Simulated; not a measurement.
## Relaxation of ZrPbO$_{3}$

Method: DFT PBEsol, scalar-relativistic, plane waves, PAW. Settings: 420 eV cutoff, 6×6×6 k-mesh, Gaussian smearing of 0.02 eV, no spin polarisation.

What was changed: relaxed at 30 GPa.

Spin–orbit coupling is left out, which can shift energies with elements as heavy as these.

Other phases may be more stable at this pressure.

Command:

```bash
dft run input.yaml --threads 1 --pin off --max-ram 2560MiB --backend cpu --events-out ev --progress --plain --runs-dir out
```

Input:

```yaml
crystal:
  lattice:
    - [3.8992907944, 0.0, 0.0]
    - [0.0, 2.8056918416, 2.8094167977]
    - [0.0, -2.8056918416, 2.8094167977]
  atoms:
    - { symbol: Zr, position: [0.5, 0.5014771713, 0.5014771713] }
    - { symbol: Pb, position: [0.0, 0.9665196782, 0.9665196782] }
    - { symbol: O, position: [0.5, 0.019857066, 0.5608657718] }
    - { symbol: O, position: [0.5, 0.5608657718, 0.019857066] }
    - { symbol: O, position: [0.0, 0.5582793127, 0.5582793127] }
basis:
  ecutwfc: 420
kpoints:
  mp_grid: { grid: [6, 6, 6] }
hamiltonian:
  xc: pbesol
scf:
  occupations: { method: gaussian, width: 0.02 }
output:
  forces: true
  stress: true
  eigenvalues: true
relax:
  adjacent_minimum: "off"
  f_tol: 0.008
  max_steps: 50
  cell: { stress_tol: 0.08, p_target: 30.0 }
```

F is the free energy. Steps run on the plane waves of an earlier cell, but the last one, and at times one on the way, on a freshly chosen basis, so a repeated geometry can differ a little in energy. The relaxation lowers the enthalpy F + PV at the target pressure, so F itself can rise.

Steps:

| step | F − F(1) (eV) | largest force component (eV/Å) | V (Å³/atom) | P (GPa) |
| --- | --- | --- | --- | --- |
| 1 | 0.0000 | 0.580 | 12.294 | 33.61 |
| 2 | -0.0783 | 0.346 | 12.346 | 28.37 |
| 3 | -0.0705 | 0.104 | 12.327 | 29.85 |
| 4 | -0.0643 | 0.118 | 12.319 | 30.02 |
| 5 | -0.0488 | 0.096 | 12.301 | 30.12 |
| 6 | -0.0407 | 0.028 | 12.292 | 30.13 |
| 7 | -0.0468 | 0.001 | 12.298 | 29.99 |
| 8 | -0.0475 | 0.001 | 12.298 | 30.01 |
| 9 | -0.0451 | 0.002 | 12.296 | 29.99 |
| 10 | -0.0451 | 0.002 | 12.296 | 29.99 |

Relaxed structure:

```yaml
crystal:
  lattice:
    - [3.88260, 0.00000, 0.00000]
    - [0.00000, 2.84698, 2.78087]
    - [0.00000, -2.84698, 2.78087]
  atoms:
    - { symbol: Zr, position: [0.50000, 0.49102, 0.49102] }
    - { symbol: Pb, position: [0.00000, 0.97662, 0.97662] }
    - { symbol: O, position: [0.50000, 0.01184, 0.56573] }
    - { symbol: O, position: [0.50000, 0.56573, 0.01184] }
    - { symbol: O, position: [0.00000, 0.56179, 0.56179] }
```

Symmetry: Amm2, No. 38, orthorhombic system. Conventional cell: a = 3.883 Å, b = 5.694 Å, c = 5.562 Å, α = 90.00°, β = 90.00°, γ = 90.00°. Zr (site symmetry mm2) is surrounded by 6 O at 1.94 to 2.09 Å. Pb (site symmetry mm2) is surrounded by 5 O at 2.31 to 2.54 Å. O (site symmetry m) is surrounded by 2 Zr at 1.94 to 2.09 Å. Around O (site symmetry mm2) lie 2 Zr at 1.98 Å.

The run converged. Time: 2.3 min on 1 thread of Arm Neoverse V1, on a shared host, peak memory 0.41 GiB.